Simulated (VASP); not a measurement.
# BaO2 (I4/mmm) in VASP: further runs

The runs below take BaO2 through electron localisation function, relaxation of cell and atoms, with BLYP, PW91, AM05, optB86b-vdW, vdW-DF2.

All numbers are computed with VASP 6.6.1; they aren't measurements. Logs are shortened: lines on timing, memory, paths and dates and some standing lists are left out, and cuts for length are marked.

## Step 1: Starting point

It takes space group I4/mmm (No. 139, tetragonal). The conventional cell has a = 3.802 Å, b = 3.802 Å, c = 6.779 Å, α = 90.00°, β = 90.00°, γ = 90.00°. Ba (site symmetry 4/mmm) has 10 O at 2.65 to 2.79 Å as nearest neighbours. O (site symmetry 4mm) is surrounded by 1 O at 1.48 Å.

## Step 2: Electron localisation function, BLYP

INCAR reads:

```
  PREC = Accurate
  ENCUT = 400
  EDIFF = 1E-6
  ISMEAR = 0
  SIGMA = 0.1
  LREAL = False
  LASPH = True
  NELM = 100
  ALGO = Normal
  ISIF = 2
  LWAVE = False
  LCHARG = True
  GGA = B5
  ALDAX = 1.0
  AGGAX = 1.0
  AGGAC = 1.0
  ALDAC = 0.0
  LELF = True
  NBANDS = 46
```

BaO2.cif reads:

```cif
data_BaO2
_cell_length_a 3.80160000
_cell_length_b 3.80160000
_cell_length_c 6.77860000
_cell_angle_alpha 90.00000000
_cell_angle_beta 90.00000000
_cell_angle_gamma 90.00000000
_space_group_name_H-M_alt 'I4/mmm'
_space_group_name_Hall '-I 4 2'
_space_group_IT_number 139
loop_
_space_group_symop_operation_xyz
'x,y,z'
'-x,-y,-z'
'-y,x,z'
'y,-x,-z'
'-x,-y,z'
'x,y,-z'
'y,-x,z'
'-y,x,-z'
'x,-y,-z'
'-x,y,z'
'-y,-x,-z'
'y,x,z'
'-x,y,-z'
'x,-y,z'
'y,x,-z'
'-y,-x,z'
'x+1/2,y+1/2,z+1/2'
'-x+1/2,-y+1/2,-z+1/2'
'-y+1/2,x+1/2,z+1/2'
'y+1/2,-x+1/2,-z+1/2'
'-x+1/2,-y+1/2,z+1/2'
'x+1/2,y+1/2,-z+1/2'
'y+1/2,-x+1/2,z+1/2'
'-y+1/2,x+1/2,-z+1/2'
'x+1/2,-y+1/2,-z+1/2'
'-x+1/2,y+1/2,z+1/2'
'-y+1/2,-x+1/2,-z+1/2'
'y+1/2,x+1/2,z+1/2'
'-x+1/2,y+1/2,-z+1/2'
'x+1/2,-y+1/2,z+1/2'
'y+1/2,x+1/2,-z+1/2'
'-y+1/2,-x+1/2,z+1/2'
loop_
_atom_site_label
_atom_site_type_symbol
_atom_site_symmetry_multiplicity
_atom_site_Wyckoff_symbol
_atom_site_fract_x
_atom_site_fract_y
_atom_site_fract_z
_atom_site_occupancy
Ba1 Ba 2 a 0.0000000000 0.0000000000 0.0000000000 1
O1 O 4 e 0.5000000000 0.5000000000 0.1093000000 1
```

KPOINTS reads:

```
regular mesh
0
Gamma
  4 4 2
```

POSCAR reads:

```
Ba O 
 1.0000000000000000
     3.8016000000000001    0.0000000000000000    0.0000000000000000
     0.0000000000000000    3.8016000000000001    0.0000000000000000
     0.0000000000000000    0.0000000000000000    6.7786000000000000
 Ba  O  
   2   4
Cartesian
  0.0000000000000000  0.0000000000000000  0.0000000000000000
  1.9008000000000000  1.9008000000000000  3.3893000000000000
  1.9008000000000000  1.9008000000000000  0.7409009799999999
  1.9008000000000000  1.9008000000000000  6.0376990200000007
  0.0000000000000000  0.0000000000000000  4.1302009799999997
  0.0000000000000000  0.0000000000000000  2.6483990199999998
```

Potentials or basis: VASP PAW PBE potentials, release 64 (Ba_sv, O_s).

On the command line:

```sh
$ ase convert -i cif -o vasp BaO2.cif POSCAR
$ cat potpaw_PBE.64/Ba_sv/POTCAR potpaw_PBE.64/O_s/POTCAR > POTCAR
$ mpirun -np 1 vasp_std > vasp.out
```

OUTCAR:

```text
PREC = Accurate
   ENCUT = 400
   EDIFF = 1E-6
   ISMEAR = 0
   LREAL = False
   LASPH = True
   NELM = 100
   ISIF = 2
   GGA = B5

 ion  position               nearest neighbor table
   1  0.000  0.000  0.000-   5 2.65   6 2.65   3 2.79   4 2.79   3 2.79   4 2.79   3 2.79   4 2.79
                             3 2.79   4 2.79   2 4.33   2 4.33   2 4.33   2 4.33   2 4.33   2 4.33
   2  0.500  0.500  0.500-   3 2.65   4 2.65   5 2.79   6 2.79   5 2.79   6 2.79   5 2.79   6 2.79
                             5 2.79   6 2.79   1 4.33   1 4.33   1 4.33   1 4.33   1 4.33   1 4.33
   3  0.500  0.500  0.109-   4 1.48   2 2.65   1 2.79   1 2.79   1 2.79   1 2.79
   4  0.500  0.500  0.891-   3 1.48   2 2.65   1 2.79   1 2.79   1 2.79   1 2.79
   5  0.000  0.000  0.609-   6 1.48   1 2.65   2 2.79   2 2.79   2 2.79   2 2.79
   6  0.000  0.000  0.391-   5 1.48   1 2.65   2 2.79   2 2.79   2 2.79   2 2.79

  LATTYP: Found a simple tetragonal cell.
 ALAT       =     3.8016000000
 C/A-ratio  =     1.7830913300

  Lattice vectors:

 A1 = (   3.8016000000,   0.0000000000,   0.0000000000)
 A2 = (   0.0000000000,   3.8016000000,   0.0000000000)
 A3 = (   0.0000000000,   0.0000000000,   6.7786000000)

Analysis of symmetry for initial positions (statically):
=====================================================================
 Subroutine PRICEL returns following result:

  LATTYP: Found a body centered tetragonal cell.
 ALAT       =     3.8016000000
 C/A-ratio  =     1.7830913300

  Lattice vectors:

 A1 = (   1.9008000000,  -1.9008000000,  -3.3893000000)
 A2 = (  -1.9008000000,   1.9008000000,  -3.3893000000)
 A3 = (   1.9008000000,   1.9008000000,   3.3893000000)

   2 primitive cells build up your supercell.

 Routine SETGRP: Setting up the symmetry group for a
 simple tetragonal supercell.

 Subroutine GETGRP returns: Found 16 space group operations
 (whereof 16 operations were pure point group operations)
 out of a pool of 16 trial point group operations.

The static configuration has the point symmetry D_4h.

Analysis of symmetry for dynamics (positions and initial velocities):
=====================================================================
 Subroutine PRICEL returns following result:

  LATTYP: Found a body centered tetragonal cell.
 ALAT       =     3.8016000000
 C/A-ratio  =     1.7830913300

  Lattice vectors:

 A1 = (   1.9008000000,  -1.9008000000,  -3.3893000000)
 A2 = (  -1.9008000000,   1.9008000000,  -3.3893000000)
 A3 = (   1.9008000000,   1.9008000000,   3.3893000000)

   2 primitive cells build up your supercell.

 Routine SETGRP: Setting up the symmetry group for a
 simple tetragonal supercell.

 Subroutine GETGRP returns: Found 16 space group operations
 (whereof 16 operations were pure point group operations)
 out of a pool of 16 trial point group operations.

The dynamic configuration has the point symmetry D_4h.

 Subroutine INISYM returns: Found 16 space group operations
 (whereof 16 operations are pure point group operations),
 and found     2 'primitive' translations

----------------------------------------------------------------------------------------

                                     Primitive cell

  volume of cell :      48.9827

  direct lattice vectors                    reciprocal lattice vectors
     1.900800000 -1.900800000 -3.389300000     0.263047138  0.000000000 -0.147523087
    -1.900800000  1.900800000 -3.389300000    -0.000000000  0.263047138 -0.147523087
     1.900800000  1.900800000  3.389300000     0.263047138  0.263047138  0.000000000

  length of vectors
     4.325902885  4.325902885  4.325902885     0.301590547  0.301590547  0.372004830

  position of ions in fractional coordinates (direct lattice)
     0.000000000  0.000000000  0.000000000
     0.390700000  0.390700000  0.000000000
     0.609300000  0.609300000  0.000000000

  ion indices of the primitive-cell ions
   primitive index   ion index
                 1           1
                 2           5
                 3           6

----------------------------------------------------------------------------------------

 KPOINTS: regular mesh

Automatic generation of k-mesh.
 Grid dimensions read from file:
 generate k-points for:    4    4    2

 Generating k-lattice:

  Cartesian coordinates                     Fractional coordinates (reciprocal lattice)
     0.065761785  0.000000000  0.000000000     0.250000000  0.000000000  0.000000000
     0.000000000  0.065761785  0.000000000     0.000000000  0.250000000  0.000000000
     0.000000000  0.000000000  0.073761544     0.000000000  0.000000000  0.500000000

  Length of vectors
     0.065761785  0.065761785  0.073761544

  Shift w.r.t. Gamma in fractional coordinates (k-lattice)
     0.000000000  0.000000000  0.000000000

 Subroutine IBZKPT returns following result:
 ===========================================

 Found     12 irreducible k-points:

 Following reciprocal coordinates:
            Coordinates               Weight
  0.000000  0.000000  0.000000      1.000000
  0.250000  0.000000  0.000000      4.000000
  0.500000  0.000000  0.000000      2.000000
  0.250000  0.250000  0.000000      4.000000
  0.500000  0.250000  0.000000      4.000000
  0.500000  0.500000  0.000000      1.000000
  0.000000  0.000000  0.500000      1.000000
  0.250000  0.000000  0.500000      4.000000
  0.500000  0.000000  0.500000      2.000000
  0.250000  0.250000  0.500000      4.000000
  0.500000  0.250000  0.500000      4.000000
  0.500000  0.500000  0.500000      1.000000
   k-points           NKPTS =     12   k-points in BZ     NKDIM =     12   number of bands    NBANDS=     46
   number of dos      NEDOS =    301   number of ions     NIONS =      6
   total plane-waves  NPLWV =  37632
   dimension x,y,z NGX =    28 NGY =   28 NGZ =   48
   dimension x,y,z NGXF=    56 NGYF=   56 NGZF=   96
   ions per type =               2   4
   NGX,Y,Z   is equivalent  to a cutoff of  12.24, 12.24, 11.77 a.u.
   NGXF,Y,Z  is equivalent  to a cutoff of  24.49, 24.49, 23.54 a.u.
 SYSTEM =  unknown system
   PREC   = accura    normal or accurate (medium, high low for compatibility)
   ISTART =      0    job   : 0-new  1-cont  2-samecut
   ICHARG =      2    charge: 1-file 2-atom 10-const
   ISPIN  =      1    spin polarized calculation?
   LNONCOLLINEAR =      F non collinear calculations
   LSORBIT =      F    spin-orbit coupling
   LASPH  =      T    aspherical Exc in radial PAW
   ENCUT  =  400.0 eV  29.40 Ry    5.42 a.u.   6.20  6.20 11.05*2*pi/ulx,y,z
   NELM   =    100;   NELMIN=  2; NELMDL= -5     # of ELM steps
   EDIFF  = 0.1E-05   stopping-criterion for ELM
   LREAL  =      F    real-space projection
   EDIFFG = 0.1E-04   stopping-criterion for IOM
   NSW    =      0    number of steps for IOM
   IBRION =     -1    ionic relax: 0-MD 1-quasi-New 2-CG
   NFREE  =      0    steps in history (QN), initial steepest desc. (CG)
   ISIF   =      2    stress and relaxation
   ISYM   =      2    0-nonsym 1-usesym 2-fastsym
   POTIM  = 0.5000    time-step for ionic-motion
   TEBEG  =    0.0;   TEEND  =   0.0 temperature during run
   PSTRESS=    0.0 pullay stress
   NELECT =      44.0000    total number of electrons
   NUPDOWN=      -1.0000    fix difference up-down
   EMIN   =  10.00;   EMAX   =-10.00  energy-range for DOS
   EFERMI =   0.00;   METHOD = LEGACY
   ISMEAR =     0;   SIGMA  =   0.10  broadening in eV -4-tet -1-fermi 0-gaus
   EFERMI_NEDOS =   21; number of points for ismear=-14 and -15
   IALGO  =     38    algorithm
   IMIX   =      4    mixing-type and parameters
     AMIX     =   0.40;   BMIX     =  1.00
     AMIX_MAG =   1.60;   BMIX_MAG =  1.00
  volume/ion in A,a.u.               =      16.33       110.18
  Fermi-wavevector in a.u.,A,eV,Ry     =   1.253723  2.369192 21.385913  1.571820
  Thomas-Fermi vector in A             =   2.387562
   LORBIT       =      0    0 simple, 1 ext, 2 COOP (PROOUT), +10 PAW based schemes
   GGA     = B5    functional components
   LHFCALC =     F    Hartree Fock is set to
   AEXX    =    0.0000 exact exchange contribution
   IVDW    =     0    specifies the selected vdW correction
   LEPSILON=     F    determine dielectric tensor
   LRPA    =     F    only Hartree local field effects (RPA)
 non-spin polarized calculation
 Gauss-broadening in eV      SIGMA  =   0.10
  energy-cutoff  :      400.00
  volume of cell :       97.97
 maximum number of plane-waves:      1808
 NGX is ok and might be reduce to    28
   NGX = 13   NGY = 13   NGZ = 23

 number of electron      43.9999982 magnetization

 Free energy of the ion-electron system (eV)
  ---------------------------------------------------
  ext. energy  EPLUGINS =         0.00000000
  ---------------------------------------------------
  free energy    TOTEN  =       -32.62602322 eV

  energy without entropy =      -32.62602322  energy(sigma->0) =      -32.62602322

 E-fermi :   3.5235     XC(G=0):  -9.5497

 val. band max:        3.0392350288   @ k =   0.0000   0.0000   0.0000
 cond. band min:       5.3951932249   @ k =   0.0000   0.0000   0.0000
 fundamental gap:      2.3559581961
 Fermi energy:         3.5234504573

 k-point     1 :       0.0000    0.0000    0.0000
  band No.  band energies     occupation
      1     -23.1852      2.00000
      2     -22.9957      2.00000
      3     -17.6036      2.00000
      4     -17.4841      2.00000
      5     -12.3820      2.00000
      6     -11.1705      2.00000
[... 26 lines left out ...]
     33      11.1781      0.00000
     34      11.7548      0.00000

 k-point     2 :       0.2500    0.0000    0.0000
  band No.  band energies     occupation
      1     -23.0695      2.00000
      2     -22.9298      2.00000
      3     -17.7447      2.00000
      4     -17.6540      2.00000
      5     -12.1688      2.00000
      6     -11.2874      2.00000
[... 26 lines left out ...]
     33      11.1343      0.00000
     34      11.4817      0.00000
[... 331 lines left out ...]
     33      13.4440      0.00000
     34      13.4440      0.00000

 k-point    12 :       0.5000    0.5000    0.5000
  band No.  band energies     occupation
      1     -22.7977      2.00000
      2     -22.7977      2.00000
      3     -17.7583      2.00000
      4     -17.7583      2.00000
      5     -11.2878      2.00000
      6     -11.2878      2.00000
[... 26 lines left out ...]
     33      13.3951      0.00000
     34      13.3951      0.00000
 [bands above 34 left out]

------------------------ aborting loop because EDIFF is reached ----------------------------------------

  FORCE on cell =-STRESS in cart. coord.  units (eV):
  Direction    XX          YY          ZZ          XY          YZ          ZX
  --------------------------------------------------------------------------------------
  -------------------------------------------------------------------------------------
  Total        4.9954343      4.9954343      9.1132784      0.0000000     -0.0000000      0.0000000
  in kB       81.6979173     81.6979173    149.0432715      0.0000000     -0.0000000      0.0000000
  external PRESSURE =     104.1463687 kB  Pullay stress =       0.0000000 kB

 VOLUME and BASIS-vectors are now :
 -----------------------------------------------------------------------------
  energy-cutoff  :      400.00
  volume of cell :       97.97
      direct lattice vectors                 reciprocal lattice vectors
     3.801600000  0.000000000  0.000000000     0.263047138  0.000000000  0.000000000
     0.000000000  3.801600000  0.000000000     0.000000000  0.263047138  0.000000000
     0.000000000  0.000000000  6.778600000     0.000000000  0.000000000  0.147523087

 POSITION                                       TOTAL-FORCE (eV/Angst)
 -----------------------------------------------------------------------------------
      0.00000      0.00000      0.00000        -0.000000      0.000000      0.000000
      1.90080      1.90080      3.38930         0.000000      0.000000      0.000000
      1.90080      1.90080      0.74090         0.000000     -0.000000      1.277625
      1.90080      1.90080      6.03770        -0.000000     -0.000000     -1.277625
      0.00000      0.00000      4.13020        -0.000000      0.000000      1.277625
      0.00000      0.00000      2.64840         0.000000      0.000000     -1.277625
 -----------------------------------------------------------------------------------
    total drift:                                0.000000      0.000000      0.000000

  FREE ENERGIE OF THE ION-ELECTRON SYSTEM (eV)
  ---------------------------------------------------
  free  energy   TOTEN  =       -32.6260232218 eV

  energy  without entropy=      -32.6260232218  energy(sigma->0) =      -32.62602322
```

Run time: 34 s. Hardware: 1 thread of Intel Xeon 6975P-C (Granite Rapids), shared host; peak memory 0.18 GiB.

These settings aren't checked as converged (typed here: k = 4 × 4 × 2; NBANDS = 46): the numbers below hold their error.

Results:

```
Free energy            : -32.6260 eV
Pressure               : 10.4 GPa
Largest force          : 1.278 eV/Å
Band gap on the k mesh : 2.36 eV
```

Caveat: the k mesh is coarse (spacing up to 0.46 Å⁻¹), so the values aren't converged; the PAW data sets were made with another functional, which shifts forces and pressure a little; spin-orbit coupling is left out, which moves the levels of the heavy elements.

(Part 1 of 2 ends here.)
